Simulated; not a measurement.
# AlH₃: which input changes reach the field gradients?

Cell: a Materials Project structure (computed, not necessarily an observed phase), taken as it stands.

```cif
data_AlH3
_symmetry_space_group_name_H-M 'Cmcm'
_symmetry_Int_Tables_number 63
_cell_length_a 6.4679
_cell_length_b 11.0329
_cell_length_c 6.5396
_cell_angle_alpha 90.000
_cell_angle_beta 90.000
_cell_angle_gamma 90.000
loop_
_atom_site_label
_atom_site_type_symbol
_atom_site_symmetry_multiplicity
_atom_site_Wyckoff_symbol
_atom_site_fract_x
_atom_site_fract_y
_atom_site_fract_z
Al1 Al 8 d 0.2500 0.7500 0.0000
Al3 Al 4 b 0.5000 0.0000 0.0000
H7 H 16 h 0.3092 0.1023 0.0504
H9 H 8 f 0.5000 0.7144 0.0563
H10 H 4 c 0.5000 0.9561 0.2500
H11 H 8 g 0.2929 0.2863 0.2500
```

One atom of each set is listed; the run and its k-mesh use a cell of 24 atoms with edges of 6.39, 6.39, 6.54 Å.

Reference run. All values are calculated (DFT, PBE, plane waves and PAW, scalar-relativistic, 420 eV cutoff, Γ-centred 5×5×5 k-points, Fermi–Dirac smearing 0.02 eV), not measured.

It gives V_zz (10²¹ V/m²) H10 1.39 (η 0.12), Al3 0.13 (η 0.14), among others. Each of these runs changes the input as listed (caps on SCF iterations aside):

A. total_charge: not typed → -1
B. scf.mixing.preconditioner: not typed → kerker_dos; hamiltonian.xc: pbe → r2scan; scf.convergence.dr2_threshold: not typed → 0.0001

Problem. How does each run end, and how far do the gradients move?

Solution. 

```tsv
run	H10 V_zz (η)	Al3 V_zz (η)	largest change of a gradient tensor, all atoms	note
A	1.31 (0.13)	-0.63 (0.43)	0.71	converged; cell charge -1 on a uniform background; no gap left; on Al3 the largest value lies along another axis; odd number of electrons without spin polarisation
B	1.41 (0.11)	0.14 (0.03)	0.02	converged; another functional; cutoff taken 500 eV
```

Run A moves them most, on Al1 (V_zz from -0.035 to -0.69); against its own size the tensor moves most on H7 among sites above 0.3 (by 0.09, V_zz from 1.30 to 1.21).

Time and hardware: 3 timed runs behind this (inputs of 24 atoms) needed 21 to 54 s of wall time each, on one thread of Arm Neoverse V1. Launch command: `dft run input.yaml --threads 1 --pin off --max-ram 2560MiB --backend cpu --events-out ev --progress --plain --runs-dir out`. The hosts were shared, and the program was a development build.
